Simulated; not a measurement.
**Relaxing HfAs**

Theory: DFT PBEsol, scalar-relativistic, plane waves, PAW. Settings: 420 eV cutoff, 12×12×6 k-mesh, Gaussian smearing of 0.10 eV, no spin polarisation.

What was changed in HfN: N → As on all its sites, cell and atoms relaxed.

Spin–orbit coupling is left out, which can shift energies with elements as heavy as these.

Command:

```bash
dft run input.yaml --threads 1 --pin off --max-ram 2560MiB --backend cpu --events-out ev --progress --plain --runs-dir out
```

Input:

```yaml
crystal:
  lattice:
    - [3.6541065148, 0.0, 0.0]
    - [-1.8270532574, 3.1645490699, 0.0]
    - [0.0, 0.0, 6.6946997597]
  atoms:
    - { symbol: Hf, position: [0.6666666667, 0.3333333333, 0.75] }
    - { symbol: Hf, position: [0.3333333333, 0.6666666667, 0.25] }
    - { symbol: As, position: [0.0, 0.0, 0.0] }
    - { symbol: As, position: [0.0, 0.0, 0.5] }
basis:
  ecutwfc: 420
kpoints:
  mp_grid: { grid: [12, 12, 6] }
hamiltonian:
  xc: pbesol
scf:
  occupations: { method: gaussian, width: 0.1 }
output:
  forces: true
  stress: true
  eigenvalues: true
relax:
  adjacent_minimum: "off"
  f_tol: 0.01
  max_steps: 60
  cell: { stress_tol: 0.1 }
```

F is the free energy. Steps run on the plane waves of an earlier cell, but the last one, and at times one on the way, on a freshly chosen basis, so a repeated geometry can differ a little in energy.

Steps:

| step | F − F(1) (eV) | largest force component (eV/Å) | V (Å³/atom) | P (GPa) |
| --- | --- | --- | --- | --- |
| 1 | 0.0000 | 0.000 | 19.354 | 0.02 |
| 2 | 0.0009 | 0.000 | 19.402 | -0.22 |
| 3 | -0.0012 | 0.000 | 19.354 | 0.05 |
| 4 | -0.0012 | 0.000 | 19.354 | 0.05 |

Relaxed structure:

```
CELL_PARAMETERS angstrom
3.66363 0.00000 0.00000
-1.83181 3.17279 0.00000
0.00000 0.00000 6.66015
ATOMIC_POSITIONS crystal
Hf 0.66667 0.33333 0.75000
Hf 0.33333 0.66667 0.25000
As 0.00000 0.00000 0.00000
As 0.00000 0.00000 0.50000
```

It takes space group P6_3/mmc (No. 194, hexagonal). Conventional cell: a = 3.664 Å, b = 3.664 Å, c = 6.660 Å, α = 90.00°, β = 90.00°, γ = 120.00°. Around Hf (site symmetry -6m2) lie 6 As at 2.69 Å. As (site symmetry -3m) has 6 Hf at 2.69 Å as nearest neighbours.

The run converged. Time: 78 s on 1 thread of Intel(R) Xeon(R) Platinum 8175M CPU @ 2.50GHz (Skylake/Cascade Lake), with other jobs on the host, peak memory 0.58 GiB.